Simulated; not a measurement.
## YTe: a sublattice moved along a line

Level of theory: DFT PBEsol, scalar-relativistic, plane waves, PAW. Settings: plane waves to 420 eV, k-mesh 14×14×14 (Γ-centred), Gaussian smearing 0.15 eV. No spin polarisation. Energies are free energies at this smearing, counted from the undisturbed cell; pressure is positive in compression.

Reference structure (as given, not relaxed at this level; it stands at -0.5 GPa, and it needn't be the usual structure):

```
Y Te
1.0
     0.00000    3.04750    3.04750
     3.04750    0.00000    3.04750
     3.04750    3.04750    0.00000
Y Te
1 1
Direct
  0.00000 0.00000 0.00000
  0.50000 0.50000 0.50000
```

Every Te atom is moved by x along the Cartesian unit vector (0.000, -0.707, -0.707); the cell and all other atoms stay fixed. The cell is metallic on the mesh throughout.

```tsv
x (Å)	ΔE (meV/cell)	force along x on the moved atoms (eV/Å)
-0.2000	118.0	1.19
-0.1000	29.3	0.59
0.0000	0.0	0.00
0.0250	1.8	-0.15
0.0500	7.3	-0.29
0.0750	16.5	-0.44
0.1250	45.9	-0.74
0.1500	66.1	-0.89
0.1750	90.2	-1.04
```

By symmetry 0.2000 repeats -0.2000, -0.1500 repeats 0.1500, 0.1000 repeats -0.1000, -0.0500 repeats 0.0500 in energy, with the opposite slope along the path.

Run times: 9 of the runs behind this (PBEsol single point; inputs of 2 atoms) took 5.9 to 90 s of wall time each (median 59 s), on one thread of Arm Neoverse N1 or Arm Neoverse V2. Launch command: `dft run input.yaml --threads 1 --pin off --max-ram 2560MiB --backend cpu --events-out ev --progress --plain --runs-dir out`. The hosts were shared with other jobs. The program was a development build.
